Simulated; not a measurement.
GdBi:

```xyz
2
Lattice="0.0000 3.1941 3.1941 3.1941 0.0000 3.1941 3.1941 3.1941 0.0000" Properties=species:S:1:pos:R:3 pbc="T T T"
Bi    3.1941    3.1941    3.1941
Gd    0.0000    0.0000    0.0000
```

The cell is a database's computed one.

Base run:

| Item | Value |
| --- | --- |
| Program | unnamed code |
| Functional | PBEsol |
| Potentials or basis | all-electron LAPW, scalar-relativistic |
| Cutoff | 200 eV |
| Density cutoff | 799 eV |
| Basis error allowed | 0.001 eV/atom |
| k mesh | 7 × 7 × 7 |
| Occupations | fermi-dirac, width 0.05 eV |
| Spin | no spin polarisation |

Its results: pressure -1.8 GPa.

**Question.** After a change of settings the same cell gave: pressure -3.8 GPa; net moment 6.97 μB per cell; site moments Bi -0.03; Gd +6.95 μB. Which change was it?
A. spin from no spin polarisation to collinear spin, ferromagnetic start; hubbard terms from none to Gd f U = 6 eV
B. functional from PBEsol to LDA; spin from no spin polarisation to collinear spin, ferromagnetic start
C. spin from no spin polarisation to collinear spin, ferromagnetic start

**Answer.** B.

Caveats: an open f shell can end in a state above the lowest.

Not every run made on this cell is shown here.

Time and hardware: 7 timed runs behind this (inputs of 2 atoms) needed 5.7 to 25 s of wall time each (median 14 s), on 2 threads of AMD EPYC 7R43 (Zen 3) or Arm Neoverse V2. Of these: PBEsol single point, 5.7 s; LDA band structure, 24 s; PBEsol band structure, 25 s. Each time covers all that its run computed. The hosts were shared with other jobs. The program was a development build.
